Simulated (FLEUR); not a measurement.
# TiNi (Pm-3m) in FLEUR: notebook

One crystal, TiNi, is run at these levels: r2SCAN; tasks: band structure, equation of state.

All numbers are computed with FLEUR MaX-R8.1 (later development tree); they aren't measurements. Logs are shortened: lines on timing, memory, paths and dates and some standing lists are left out, and cuts for length are marked.

### Step 1. Starting point

The structure is cubic, space group Pm-3m (No. 221). The conventional cell has a = 2.988 Å, b = 2.988 Å, c = 2.988 Å, α = 90.00°, β = 90.00°, γ = 90.00°. Ni (site symmetry m-3m) has 8 Ti at 2.59 Å as nearest neighbours. Around Ti (site symmetry m-3m) lie 8 Ni at 2.59 Å.

The cell comes from a database or a generator and needn't be the stable form of this composition.

### Step 2. Band structure, r2SCAN, collinear spin, ferromagnetic start

Contents of inp.xml:

```xml
<?xml version="1.0" encoding="UTF-8" standalone="no"?>
<fleurInput fleurInputVersion="0.39">
   <comment>
      TiNi                                                                                                
   </comment>
   <calculationSetup>
      <cutoffs Kmax="4.34" Gmax="13.4" GmaxXC="13.4" numbands="0"/>
      <scfLoop itmax="80" minDistance="0.0001" maxIterBroyd="30" imix="Anderson" alpha="0.05" precondParam="0.0" spinf="2.0" sdNocoIR="T"/>
      <coreElectrons ctail="F" frcor="F" kcrel="0" coretail_lmax="0"/>
      <xcFunctional name="LibXC" relativisticCorrections="F">
         <LibXCName exchange="mgga_x_r2scan" correlation="mgga_c_r2scan"/>
         <AuxGGA exchange="117" correlation="130"/>
      </xcFunctional>
      <magnetism jspins="2"/>
      <soc l_soc="F" theta="0.0" phi="0.0" spav="F"/>
      <expertModes spex="0" secvar="F"/>
      <geometryOptimization l_f="F" forcealpha="1.0" forcemix="BFGS" epsdisp="0.00001" epsforce="0.00001"/>
      <ldaU l_linMix="F" mixParam="0.05" spinf="1.0"/>
   </calculationSetup>
   <cell>
      <bzIntegration valenceElectrons="30.0" mode="hist" fermiSmearingEnergy="0.00183747">
         <kPointListSelection listName="default-1"/>
         <!-- k-points included here -->
         <xi:include xmlns:xi="http://www.w3.org/2001/XInclude" href="kpts.xml"> </xi:include>
      </bzIntegration>
[... 35 lines left out ...]
         </electronConfig>
         <energyParameters s="4" p="4" d="3" f="4"/>
         <lo type="SCLO" l="0" n="3" eDeriv="0"/>
         <lo type="SCLO" l="1" n="3" eDeriv="0"/>
         <lo type="SCLO" l="1" n="3" eDeriv="1"/>
         <lo type="SCLO" l="2" n="3" eDeriv="2"/>
         <lo type="SCLO" l="3" n="4" eDeriv="2"/>
      </species>
   </atomSpecies>
   <atomGroups>
      <atomGroup species="Nickel (Ni1.000">
         <relPos label="                   1">.0000000000 .0000000000 .0000000000</relPos>
         <force calculate="T" relaxXYZ="TTT"/>
      </atomGroup>
      <atomGroup species="Titanium (1.001">
         <relPos label="                   2">1.000/2.000 1.000/2.000 1.000/2.000</relPos>
         <force calculate="T" relaxXYZ="TTT"/>
      </atomGroup>
   </atomGroups>
   <output dos="F" band="F" slice="F">
      <checks vchk="F" cdinf="F"/>
      <bandDOS minEnergy="-.5*Htr" maxEnergy="0.5*Htr" sigma="0.015" storeEVData="T"/>
      <vacuumDOS vacdos="F" integ="F" star="F" nstars="0" locx1="0.0" locy1="0.0" locx2="0.0" locy2="0.0" nstm="0" tworkf="0.0"/>
      <unfoldingBand unfoldBand="F" supercellX="1" supercellY="1" supercellZ="1"/>
      <plotting iplot="0" polar="F">
         <plot TwoD="T" vec1="  1.0  0.0  0.0" vec2="  0.0  1.0  0.0" vec3="  0.0  0.0  1.0" zero="  0.0  0.0  0.0" file="plot"/>
      </plotting>
      <chargeDensitySlicing numkpt="0" minEigenval="0.0" maxEigenval="0.0" nnne="0" pallst="F"/>
      <specialOutput eonly="F"/>
      <moessbauerParams electricFieldGradient="T" isomerShift="T" coreHyperfine="T" valenceHyperfine="T"/>
      <magneticCircularDichroism mcd="F" energyLo="-10.0" energyUp="0.0"/>
   </output>
  <!-- We include the file relax.xml here to enable relaxations (see documentation) -->
  <xi:include xmlns:xi="http://www.w3.org/2001/XInclude" href="relax.xml"> <xi:fallback/> </xi:include>
</fleurInput>
```

Contents of crystal.txt:

```
TiNi
&input cartesian=F /
2.9880661300  0.0000000000  0.0000000000
0.0000000000  2.9880661300  0.0000000000
0.0000000000  0.0000000000  2.9880661300
1.8897261246
1.0 1.0 1.0

2
28 0.0000000000  0.0000000000  0.0000000000 : 1.000
22 0.5000000000  0.5000000000  0.5000000000 : 1.001

&kpt div1=9 div2=9 div3=9 gamma=T /
```

Contents of inp.xml (bands):

```
<?xml version="1.0" encoding="UTF-8" standalone="no"?>
<fleurInput fleurInputVersion="0.39">
   <comment>
      TiNi                                                                                                
   </comment>
   <calculationSetup>
      <cutoffs Kmax="4.34" Gmax="13.4" GmaxXC="13.4" numbands="0"/>
      <scfLoop itmax="80" minDistance="0.0001" maxIterBroyd="30" imix="Anderson" alpha="0.05" precondParam="0.0" spinf="2.0" sdNocoIR="T"/>
      <coreElectrons ctail="F" frcor="F" kcrel="0" coretail_lmax="0"/>
      <xcFunctional name="LibXC" relativisticCorrections="F">
         <LibXCName exchange="mgga_x_r2scan" correlation="mgga_c_r2scan"/>
         <AuxGGA exchange="117" correlation="130"/>
      </xcFunctional>
      <magnetism jspins="2"/>
      <soc l_soc="F" theta="0.0" phi="0.0" spav="F"/>
      <expertModes spex="0" secvar="F"/>
      <geometryOptimization l_f="F" forcealpha="1.0" forcemix="BFGS" epsdisp="0.00001" epsforce="0.00001"/>
      <ldaU l_linMix="F" mixParam="0.05" spinf="1.0"/>
   </calculationSetup>
   <cell>
      <bzIntegration valenceElectrons="30.0" mode="hist" fermiSmearingEnergy="0.00183747">
         <kPointListSelection listName="path-1"/>
         <!-- k-points included here -->
         <xi:include xmlns:xi="http://www.w3.org/2001/XInclude" href="kpts.xml"> </xi:include>
      </bzIntegration>
      <!-- symmetry operations included here -->
[... 34 lines left out ...]
         </electronConfig>
         <energyParameters s="4" p="4" d="3" f="4"/>
         <lo type="SCLO" l="0" n="3" eDeriv="0"/>
         <lo type="SCLO" l="1" n="3" eDeriv="0"/>
         <lo type="SCLO" l="1" n="3" eDeriv="1"/>
         <lo type="SCLO" l="2" n="3" eDeriv="2"/>
         <lo type="SCLO" l="3" n="4" eDeriv="2"/>
      </species>
   </atomSpecies>
   <atomGroups>
      <atomGroup species="Nickel (Ni1.000">
         <relPos label="                   1">.0000000000 .0000000000 .0000000000</relPos>
         <force calculate="T" relaxXYZ="TTT"/>
      </atomGroup>
      <atomGroup species="Titanium (1.001">
         <relPos label="                   2">1.000/2.000 1.000/2.000 1.000/2.000</relPos>
         <force calculate="T" relaxXYZ="TTT"/>
      </atomGroup>
   </atomGroups>
   <output dos="F" band="T" slice="F">
      <checks vchk="F" cdinf="F"/>
      <bandDOS minEnergy="-.5*Htr" maxEnergy="0.5*Htr" sigma="0.015" storeEVData="T"/>
      <vacuumDOS vacdos="F" integ="F" star="F" nstars="0" locx1="0.0" locy1="0.0" locx2="0.0" locy2="0.0" nstm="0" tworkf="0.0"/>
      <unfoldingBand unfoldBand="F" supercellX="1" supercellY="1" supercellZ="1"/>
      <plotting iplot="0" polar="F">
         <plot TwoD="T" vec1="  1.0  0.0  0.0" vec2="  0.0  1.0  0.0" vec3="  0.0  0.0  1.0" zero="  0.0  0.0  0.0" file="plot"/>
      </plotting>
      <chargeDensitySlicing numkpt="0" minEigenval="0.0" maxEigenval="0.0" nnne="0" pallst="F"/>
      <specialOutput eonly="F"/>
      <moessbauerParams electricFieldGradient="T" isomerShift="T" coreHyperfine="T" valenceHyperfine="T"/>
      <magneticCircularDichroism mcd="F" energyLo="-10.0" energyUp="0.0"/>
   </output>
  <!-- We include the file relax.xml here to enable relaxations (see documentation) -->
  <xi:include xmlns:xi="http://www.w3.org/2001/XInclude" href="relax.xml"> <xi:fallback/> </xi:include>
</fleurInput>
```

Potentials or basis: all-electron, FLAPW.

Launch:

```console
> inpgen -f crystal.txt -profile fastHighL
> # inp.xml edited to the form shown
> fleur_MPI
> fleur_MPI   # second run, on inp.xml (bands)
```

The log of the run:

```text
Welcome to FLEUR        (www.flapw.de)
      MaX-Release 8.1          (www.max-centre.eu)
 func_ids         498         497         498         497
 MetaGGA potential functional detected - V_tau will be computed
 Auxiliary Potential for radial basis: exchange=         117  correlation=         130
The functional 'Re-regularized SCAN exchange by Furness et al' is an exchange functional, it belongs to the 'MGGA' family and is defined in the reference(s):
[1] J. W. Furness, A. D. Kaplan, J. Ning, J. P. Perdew, and J. Sun.,  J. Phys. Chem. Lett. 11, 8208-8215 (2020)
[2] J. W. Furness, A. D. Kaplan, J. Ning, J. P. Perdew, and J. Sun.,  J. Phys. Chem. Lett. 11, 9248-9248 (2020)
The functional 'Re-regularized SCAN correlation by Furness et al' is a correlation functional, it belongs to the 'MGGA' family and is defined in the reference(s):
[1] J. W. Furness, A. D. Kaplan, J. Ning, J. P. Perdew, and J. Sun.,  J. Phys. Chem. Lett. 11, 8208-8215 (2020)
[2] J. W. Furness, A. D. Kaplan, J. Ning, J. P. Perdew, and J. Sun.,  J. Phys. Chem. Lett. 11, 9248-9248 (2020)
 Using same functional for VXC and EXC

 ========== k-point set info ==========
 Selected k-point list: default-1
 k-point list type: mesh
 9 x 9 x 9
 Number of k points: 35

 ------------Calculation Setup---------------------------
 Number of MPI-tasks      :            1
 Number of PE/node        :            1
 Number of OMP-threads    :            1
 Most efficient MPI parallelization for:
           1           5           7          35
 Additional eigenvalue parallelization possible
 Number of basis functions:          335
 Approximate size of matrices (H+S) per k-point:         0.002 GB
 --------------------------------------------------------
The functional 'Hammer, Hansen, and Norskov' is an exchange functional, it belongs to the 'GGA' family and is defined in the reference(s):
[1] B. Hammer, L. B. Hansen, and J. K. Nørskov.,  Phys. Rev. B 59, 7413 (1999)
The functional 'Perdew, Burke & Ernzerhof' is a correlation functional, it belongs to the 'GGA' family and is defined in the reference(s):
[1] J. P. Perdew, K. Burke, and M. Ernzerhof.,  Phys. Rev. Lett. 77, 3865 (1996)
[2] J. P. Perdew, K. Burke, and M. Ernzerhof.,  Phys. Rev. Lett. 78, 1396 (1997)
 Using same functional for VXC and EXC
 Using auxiliary GGA potential for the first iteration of MetaGGA calculation.
 Reset of history
 Reset of history
 Iteration:     1   Distance:      36.11959008 me/bohr^3
The functional 'Hammer, Hansen, and Norskov' is an exchange functional, it belongs to the 'GGA' family and is defined in the reference(s):
[1] B. Hammer, L. B. Hansen, and J. K. Nørskov.,  Phys. Rev. B 59, 7413 (1999)
The functional 'Perdew, Burke & Ernzerhof' is a correlation functional, it belongs to the 'GGA' family and is defined in the reference(s):
[1] J. P. Perdew, K. Burke, and M. Ernzerhof.,  Phys. Rev. Lett. 77, 3865 (1996)
[2] J. P. Perdew, K. Burke, and M. Ernzerhof.,  Phys. Rev. Lett. 78, 1396 (1997)
 Using same functional for VXC and EXC
 Iteration:     2   Distance:      30.16448490 me/bohr^3
The functional 'Hammer, Hansen, and Norskov' is an exchange functional, it belongs to the 'GGA' family and is defined in the reference(s):
[1] B. Hammer, L. B. Hansen, and J. K. Nørskov.,  Phys. Rev. B 59, 7413 (1999)
The functional 'Perdew, Burke & Ernzerhof' is a correlation functional, it belongs to the 'GGA' family and is defined in the reference(s):
[1] J. P. Perdew, K. Burke, and M. Ernzerhof.,  Phys. Rev. Lett. 77, 3865 (1996)
[2] J. P. Perdew, K. Burke, and M. Ernzerhof.,  Phys. Rev. Lett. 78, 1396 (1997)
 Using same functional for VXC and EXC
 Iteration:     3   Distance:      24.50815624 me/bohr^3
The functional 'Hammer, Hansen, and Norskov' is an exchange functional, it belongs to the 'GGA' family and is defined in the reference(s):
[1] B. Hammer, L. B. Hansen, and J. K. Nørskov.,  Phys. Rev. B 59, 7413 (1999)
The functional 'Perdew, Burke & Ernzerhof' is a correlation functional, it belongs to the 'GGA' family and is defined in the reference(s):
[1] J. P. Perdew, K. Burke, and M. Ernzerhof.,  Phys. Rev. Lett. 77, 3865 (1996)
[2] J. P. Perdew, K. Burke, and M. Ernzerhof.,  Phys. Rev. Lett. 78, 1396 (1997)
 Using same functional for VXC and EXC
 Iteration:     4   Distance:      22.13220716 me/bohr^3
The functional 'Hammer, Hansen, and Norskov' is an exchange functional, it belongs to the 'GGA' family and is defined in the reference(s):
[1] B. Hammer, L. B. Hansen, and J. K. Nørskov.,  Phys. Rev. B 59, 7413 (1999)
The functional 'Perdew, Burke & Ernzerhof' is a correlation functional, it belongs to the 'GGA' family and is defined in the reference(s):
[1] J. P. Perdew, K. Burke, and M. Ernzerhof.,  Phys. Rev. Lett. 77, 3865 (1996)
[2] J. P. Perdew, K. Burke, and M. Ernzerhof.,  Phys. Rev. Lett. 78, 1396 (1997)
 Using same functional for VXC and EXC
 Iteration:     5   Distance:      25.91230639 me/bohr^3
The functional 'Hammer, Hansen, and Norskov' is an exchange functional, it belongs to the 'GGA' family and is defined in the reference(s):
[1] B. Hammer, L. B. Hansen, and J. K. Nørskov.,  Phys. Rev. B 59, 7413 (1999)
The functional 'Perdew, Burke & Ernzerhof' is a correlation functional, it belongs to the 'GGA' family and is defined in the reference(s):
[1] J. P. Perdew, K. Burke, and M. Ernzerhof.,  Phys. Rev. Lett. 77, 3865 (1996)
[2] J. P. Perdew, K. Burke, and M. Ernzerhof.,  Phys. Rev. Lett. 78, 1396 (1997)
 Using same functional for VXC and EXC
 Iteration:     6   Distance:      13.29713809 me/bohr^3
The functional 'Hammer, Hansen, and Norskov' is an exchange functional, it belongs to the 'GGA' family and is defined in the reference(s):
[1] B. Hammer, L. B. Hansen, and J. K. Nørskov.,  Phys. Rev. B 59, 7413 (1999)
The functional 'Perdew, Burke & Ernzerhof' is a correlation functional, it belongs to the 'GGA' family and is defined in the reference(s):
[1] J. P. Perdew, K. Burke, and M. Ernzerhof.,  Phys. Rev. Lett. 77, 3865 (1996)
[2] J. P. Perdew, K. Burke, and M. Ernzerhof.,  Phys. Rev. Lett. 78, 1396 (1997)
 Using same functional for VXC and EXC
[... 187 lines left out ...]
[2] J. P. Perdew, K. Burke, and M. Ernzerhof.,  Phys. Rev. Lett. 78, 1396 (1997)
 Using same functional for VXC and EXC
 Iteration:    34   Distance:       0.00062620 me/bohr^3
The functional 'Hammer, Hansen, and Norskov' is an exchange functional, it belongs to the 'GGA' family and is defined in the reference(s):
[1] B. Hammer, L. B. Hansen, and J. K. Nørskov.,  Phys. Rev. B 59, 7413 (1999)
The functional 'Perdew, Burke & Ernzerhof' is a correlation functional, it belongs to the 'GGA' family and is defined in the reference(s):
[1] J. P. Perdew, K. Burke, and M. Ernzerhof.,  Phys. Rev. Lett. 77, 3865 (1996)
[2] J. P. Perdew, K. Burke, and M. Ernzerhof.,  Phys. Rev. Lett. 78, 1396 (1997)
 Using same functional for VXC and EXC
 Iteration:    35   Distance:       0.00022991 me/bohr^3
The functional 'Hammer, Hansen, and Norskov' is an exchange functional, it belongs to the 'GGA' family and is defined in the reference(s):
[1] B. Hammer, L. B. Hansen, and J. K. Nørskov.,  Phys. Rev. B 59, 7413 (1999)
The functional 'Perdew, Burke & Ernzerhof' is a correlation functional, it belongs to the 'GGA' family and is defined in the reference(s):
[1] J. P. Perdew, K. Burke, and M. Ernzerhof.,  Phys. Rev. Lett. 77, 3865 (1996)
[2] J. P. Perdew, K. Burke, and M. Ernzerhof.,  Phys. Rev. Lett. 78, 1396 (1997)
 Using same functional for VXC and EXC
 Iteration:    36   Distance:       0.00021708 me/bohr^3
The functional 'Hammer, Hansen, and Norskov' is an exchange functional, it belongs to the 'GGA' family and is defined in the reference(s):
[1] B. Hammer, L. B. Hansen, and J. K. Nørskov.,  Phys. Rev. B 59, 7413 (1999)
The functional 'Perdew, Burke & Ernzerhof' is a correlation functional, it belongs to the 'GGA' family and is defined in the reference(s):
[1] J. P. Perdew, K. Burke, and M. Ernzerhof.,  Phys. Rev. Lett. 77, 3865 (1996)
[2] J. P. Perdew, K. Burke, and M. Ernzerhof.,  Phys. Rev. Lett. 78, 1396 (1997)
 Using same functional for VXC and EXC
 Iteration:    37   Distance:       0.00011889 me/bohr^3
The functional 'Hammer, Hansen, and Norskov' is an exchange functional, it belongs to the 'GGA' family and is defined in the reference(s):
[1] B. Hammer, L. B. Hansen, and J. K. Nørskov.,  Phys. Rev. B 59, 7413 (1999)
The functional 'Perdew, Burke & Ernzerhof' is a correlation functional, it belongs to the 'GGA' family and is defined in the reference(s):
[1] J. P. Perdew, K. Burke, and M. Ernzerhof.,  Phys. Rev. Lett. 77, 3865 (1996)
[2] J. P. Perdew, K. Burke, and M. Ernzerhof.,  Phys. Rev. Lett. 78, 1396 (1997)
 Using same functional for VXC and EXC
 Iteration:    38   Distance:       0.00008621 me/bohr^3

 ********************************************************************
 Run finished successfully
 Stop message:
   all done
 ********************************************************************
```

Wall time 2.4 min (1 thread of Arm Neoverse V2, shared host); peak memory 0.12 GiB.

Results:

```yaml
Free_energy: -64625.9510 eV
Band_gap_along_the_path: none (metal or under the smearing width)
Net_moment: 0.56 μB per cell
Site_moments: Ni +0.21; Ti +0.28 μB
Valence_electrons_inside_the_program's_atomic_spheres: Ni 17.11; Ti 10.04 (radii Ni 2.26, Ti 2.26 bohr)
```

Levels at the corners of the path, in eV from the Fermi level:
Spin up:
```tsv
point	band 13	band 14	band 15	band 16	band 17	band 18
Γ	-2.15	-2.15	0.27	0.27	2.59	2.59
X	-2.27	-1.84	-0.93	-0.88	0.56	0.56
M	-1.60	-0.98	0.22	0.22	0.83	2.27
Γ	-2.15	-2.15	0.27	0.27	2.59	2.59
R	-2.40	-2.40	-1.57	-1.57	3.10	3.10
X	-2.27	-1.84	-0.93	-0.88	0.56	0.56
M	-1.60	-0.98	0.22	0.22	0.83	2.27
R	-2.40	-2.40	-1.57	-1.57	3.10	3.10
```
Spin down:
```csv
point,band 11,band 12,band 13,band 14,band 15,band 16,band 17,band 18,band 19,band 20
Γ,-3.89,-2.02,-2.02,-2.02,0.80,0.80,2.88,2.88,2.88,9.10
X,-2.68,-2.16,-2.16,-1.73,-0.45,-0.42,0.84,0.84,2.53,4.24
M,-2.82,-2.82,-1.06,-0.52,0.34,0.34,1.21,2.54,2.54,3.49
Γ,-3.89,-2.02,-2.02,-2.02,0.80,0.80,2.88,2.88,2.88,9.10
R,-2.94,-2.22,-2.22,-2.22,-1.03,-1.03,3.57,3.57,6.59,8.44
X,-2.68,-2.16,-2.16,-1.73,-0.45,-0.42,0.84,0.84,2.53,4.24
M,-2.82,-2.82,-1.06,-0.52,0.34,0.34,1.21,2.54,2.54,3.49
R,-2.94,-2.22,-2.22,-2.22,-1.03,-1.03,3.57,3.57,6.59,8.44
```

Core levels (eV from the Fermi level):
```csv
atom,levels
1 Ni,"1s1/2 -8203.4, 2s1/2 -973.8, 2p1/2 -848.1, 2p3/2 -830.6"
2 Ti,"1s1/2 -4863.8, 2s1/2 -532.2, 2p1/2 -443.1, 2p3/2 -437.4"
```

Caveat: the meta-GGA is that of a development version, with a GGA for the radial functions and cores and without core tails.

(Continued in part 2 of 2.)
